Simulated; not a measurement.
K2PdCl6, a database entry at a rescaled volume

```
CELL_PARAMETERS angstrom
0.00000 4.84440 4.84440
4.84440 0.00000 4.84440
4.84440 4.84440 0.00000
ATOMIC_POSITIONS crystal
Cl 0.76037 0.23963 0.23963
Cl 0.23963 0.76037 0.23963
Cl 0.23963 0.76037 0.76037
Cl 0.76037 0.23963 0.76037
Cl 0.23963 0.23963 0.76037
Cl 0.76037 0.76037 0.23963
K 0.25000 0.25000 0.25000
K 0.75000 0.75000 0.75000
Pd 0.00000 0.00000 0.00000
```

Method: r2SCAN, no spin polarisation; PAW, plane waves to 500 eV, 5×5×5 Γ-centred mesh, fermi-dirac occupations (width 0.1 eV), atoms fixed.

Question: What is the formation energy?

Answer: -1.40 eV an atom against the elements' usual phases (free molecules for gases, crystals otherwise, with no correction for O₂ or N₂), so it is bound against them; other compounds may still compete. Relaxing would lower it.

Question: Is there a gap, and of what kind?

Answer: The gap is 1.30 eV, indirect (the least direct gap found is 1.32 eV).

Question: How is the charge shared?

Answer: Bader charges in e: K +0.89, Pd +1.04, Cl -0.47. In the mean Pd gives up most and Cl takes most.

Question: Which orbitals make up the band edges?

Answer: Within 0.7 eV of the edges, the states project mainly on Cl p (90 %) below the gap and on Cl p (60 %) and Pd d (35 %) above it.

Origin: a database entry at a rescaled volume.

Timing: the run behind this (9 atoms in its input) took 69 s (wall time) on one thread (processor not recorded). The program was a development build.
